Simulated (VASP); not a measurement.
TaCuN2:

```
Ta Cu N
1.0
     1.56800    0.90529    5.81267
    -1.56800    0.90529    5.81267
     0.00000   -1.81057    5.81267
Ta Cu N
1 1 2
Direct
  0.50000 0.50000 0.50000
  0.00000 0.00000 0.00000
  0.88100 0.88100 0.88100
  0.11900 0.11900 0.11900
```

```yaml
Program: VASP 6.6.1
Task: single point
Functional: PBEsol
Potentials_or_basis: VASP PAW PBE potentials, release 64 (Ta_pv, Cu, N)
Cutoff: 900 eV
k_mesh: 10 × 10 × 10
Occupations: gaussian, width 0.05 eV
Spin: no spin polarisation
```

On this cell: pressure 18.8 GPa; largest force 6.500 eV/Å; band gap on the k mesh 0.93 eV, indirect (least direct gap 1.38 eV).

The same run follows on a disturbed copy (grid = ENCUT=900 k=10x10x10 ISMEAR=0 SIGMA=0.05 PREC=Accurate EDIFF=1e-08 LREAL=False ADDGRID=False LASPH=True; atoms moved at random, drawn with an rms of 0.1 Å):

```xyz
4
Lattice="1.5680 0.9053 5.8127 -1.5680 0.9053 5.8127 0.0000 -1.8106 5.8127" Properties=species:S:1:pos:R:3 pbc="T T T"
Ta    0.0020    0.0721    8.7626
Cu    0.0495    0.0125   -0.0458
N    -0.0033   -0.0415   15.4970
N    -0.0434    0.0395    2.1109
```

Question: What changes?

Answer: The energy moves by -104.2 meV/atom; pressure 15.3 GPa; largest force 5.681 eV/Å; band gap on the k mesh 1.08 eV, indirect (least direct gap 1.44 eV).

Forces on the atoms (eV/Å):
```
Ta  -0.463 -1.023 -0.007
Cu  -0.170 -0.034  0.958
N   -0.288  1.542  4.634
N    0.921 -0.486 -5.585
```

Stress tensor (GPa, compression positive):
```
17.61  2.05 -3.09
 2.05 23.04  5.80
-3.09  5.80  5.21
```

Caveats: spin-orbit coupling is left out, which moves the levels of the heavy elements; so large a pressure means that the cell lies far from this level's equilibrium, or that cutoff or potentials fall short (some runs); the potentials were made for another functional, which shifts forces and pressure (some runs); the PAW data sets were made with another functional, which shifts forces and pressure a little (some runs).

A k mesh can miss the band edges.

Time and hardware: of two timed runs behind this (PBEsol single point; inputs of 4 atoms), the shorter took 13 min of wall time and the longer 56 min, on one MPI rank of Intel Xeon Platinum 8488C (Sapphire Rapids). Launch command: `mpirun -np 1 vasp_std > vasp.out`. The hosts were shared, so the times are rough.
